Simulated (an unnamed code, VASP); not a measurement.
## AgI: VASP beside the unnamed code

File INCAR:

```
SYSTEM = AgI
PREC = Accurate ; ENCUT = 520
EDIFF = 1E-8 ; ISMEAR = -1
SIGMA = 0.03 ; LREAL = .FALSE.
LASPH = .TRUE. ; NELM = 80
ALGO = Normal ; ISIF = 2
LWAVE = .FALSE. ; LCHARG = .FALSE.
GGA = CA ; LEFG = .TRUE.
NBANDS = 16
```

Contents of KPOINTS:

```
regular mesh
0
G
  9 9 9
  0 0 0
```

The input POSCAR:

```
AgI
1.0
    0.0000000000      3.1449957508      3.1449957508
    3.1449957508      0.0000000000      3.1449957508
    3.1449957508      3.1449957508      0.0000000000
Ag I
1 1
Direct
    0.0000000000      0.0000000000      0.0000000000
    0.5000000000      0.5000000000      0.5000000000
```

Input for the unnamed code:

```yaml
crystal:
  lattice:
    - [0.0, 3.1449957508, 3.1449957508]
    - [3.1449957508, 0.0, 3.1449957508]
    - [3.1449957508, 3.1449957508, 0.0]
  atoms:
    - { symbol: Ag, position: [0.0, 0.0, 0.0] }
    - { symbol: I, position: [0.5, 0.5, 0.5] }
kpoints:
  mp_grid: { grid: [9, 9, 9] }
scf:
  occupations: { method: fermi_dirac, width: 0.03 }
hamiltonian:
  xc: lda
  pseudopotentials: { kind: paw }
output:
  forces: true
  stress: true
  eigenvalues: true
  efg: { contact_densities: true }
```

Change from the starting cell: volume scaled by 1.06, PAW files.

Alike in both runs: task electric field gradients; functional LDA; k mesh 9 × 9 × 9; occupations fermi-dirac, width 0.03 eV; no spin polarisation.

|  | VASP | unnamed code |
| --- | --- | --- |
| version | VASP 6.6.1 | unnamed code |
| potentials or method | VASP PAW LDA potentials, release 64 (Ag, I) | PAW with the unnamed code's default frozen-core files, scalar-relativistic |
| plane-wave cutoff (eV) | 520 | 420 |
| valence electrons in the cell | 18 | 36 |

|  | VASP | unnamed code | unnamed code less VASP |
| --- | --- | --- | --- |
| pressure (GPa) | -6.4 | -6.4 | -0.02 |
| Vzz of the field gradient on the site that differs most (V/Å²) | 0.0 | 0.0 | 0.00 |

The two sets of potentials don't hold the same shells in valence. The unnamed code warned: «gradients_without_spin_orbit».

Caveats: spin-orbit coupling is left out, which moves the levels of the heavy elements; an odd mesh through Γ misses points on the zone boundary, where band edges often lie.
